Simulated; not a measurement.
## GaN (P6_3mc), an elastic constant from a strain scan

Method: DFT PBE, scalar-relativistic, plane waves, PAW. Settings: plane waves to 420 eV, k-mesh 12×12×6 (Γ-centred), Gaussian smearing 0.05 eV. No spin polarisation. Energies are free energies at this smearing, counted from the undisturbed cell; pressure is positive in compression.

The undisturbed cell (relaxed at this level):

```xyz
4
Lattice="3.2184 0.0000 0.0000 -1.6092 2.7872 0.0000 0.0000 0.0000 5.2430" Properties=species:S:1:pos:R:3 pbc="T T T"
Ga    0.0000    1.8582    5.2385
Ga    1.6092    0.9291    2.6170
N     0.0000    1.8582    1.9707
N     1.6092    0.9291    4.5922
```

The cell is strained by ε times the Voigt pattern (0, 0, 0, 0, 0, 1) (xx, yy, zz, yz, xz, xy; engineering shear) with fractional coordinates fixed. The cell holds 4 atoms in V0 = 47.03 Å³. The stress column is τ = (1/V0) dE/dε, got from the stress tensor σ (compression positive) at each point as −det(1 + εP) σ : P(1 + εP)⁻¹, with P the pattern as a tensor.

```csv
ε,ΔE (meV/atom),τ (GPa)
-0.0875,40.205,-12.573
-0.0750,29.502,-10.752
-0.0625,20.473,-8.942
-0.0500,13.100,-7.142
-0.0375,7.368,-5.350
-0.0250,3.281,-3.563
-0.0125,0.835,-1.780
0.0000,0.000,0.000
0.0125,0.835,1.780
0.0250,3.281,3.563
0.0375,7.368,5.350
0.0500,13.100,7.142
0.0625,20.473,8.942
0.0750,29.502,10.752
0.0875,40.205,12.573
0.1000,?,?
```

Which combination of elastic constants does this scan measure, and how large is it?

For small ε, τ = τ0 + Kε with K = pᵀCp, which for this pattern is C66 in the Cartesian frame shown. The parabola through τ at ε = -0.0125, 0 and 0.0125 has slope K = 142 GPa at zero. The energies per cell, E = NΔE, of the same two points give K = 2[E(ε₊)/ε₊ − E(ε₋)/ε₋]/[(ε₊ − ε₋)V0] = 146 GPa, in agreement. These are clamped-ion values.

Predict the withheld row at ε = 0.1000 from the harmonic law, and compare.

ΔE = V0(τ0 ε + Kε²/2)/N = 52.263 meV/atom and τ = 14.24 GPa. The calculation gives 52.582 meV/atom and 14.41 GPa, a miss of 0.6 % of the harmonic energy, so the harmonic law still holds here.

Forces appear on the atoms along this scan, and letting them relax would lower the energy and soften the response.

Time and hardware: 9 of the runs behind this (PBE single point; inputs of 4 atoms) took 2.7 to 15 s of wall time each (median 12 s), on 1 to 2 threads of Arm Neoverse V2 or Intel Xeon 6975P-C (Granite Rapids). Launch command of the longest: `dft run input.yaml --threads 1 --pin off --max-ram 2560MiB --backend cpu --events-out ev --progress --plain --runs-dir out`. The hosts were shared with other jobs. The program was a development build.
